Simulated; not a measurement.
Here is a calculation.

File input.yaml:

```yaml
crystal:
  lattice:
    - [0.0, 2.9193054303, 2.9193054303]
    - [2.9193054303, 0.0, 2.9193054303]
    - [2.9193054303, 2.9193054303, 0.0]
  atoms:
    - { symbol: Fe, position: [0.748024, 0.7327, 0.756599], spin: 3.0 }
    - { symbol: Be, position: [0.511988, 0.498322, 0.491742] }
    - { symbol: Be, position: [0.12322, 0.120652, 0.63747] }
    - { symbol: Be, position: [0.630303, 0.131272, 0.114457] }
    - { symbol: Be, position: [0.104582, 0.129569, 0.128674] }
    - { symbol: Be, position: [0.128713, 0.615824, 0.128212] }
hamiltonian:
  xc: pbe
  pseudopotentials: { kind: paw }
magnetization:
  spin_polarized: true
kpoints:
  mp_grid: { grid: [8, 8, 8] }
scf:
  occupations: { method: fermi_dirac, width: 0.05 }
output:
  forces: true
  stress: true
  eigenvalues: true
```

Potentials or basis: built-in PAW.

Command:

```console
$ dft run input.yaml --threads 2 --pin off --max-ram 5120MiB --backend cpu --events-out ev --progress --plain --runs-dir out
```

Question: What does it give for the pressure?

Answer: -0.3 GPa.

Question: Estimate the band gap on the k mesh.

Answer: None (metal or under the smearing width).

Question: Predict the site moments.

Answer: Fe +1.34; Be +0.01, -0.00, +0.00 μB.

Question: Estimate the net moment.

Answer: 1.48 μB per cell.

Stress tensor (GPa, compression positive):
```
-0.64 -0.15  0.09
-0.15 -0.26 -0.18
 0.09 -0.18  0.14
```

Time and hardware: the PBE single point behind this (6 atoms in its input) took 42 s (wall time) on 2 threads of Arm Neoverse V1, with a peak memory of 0.76 GiB. The host was shared, so the time is rough. The program was a development build.
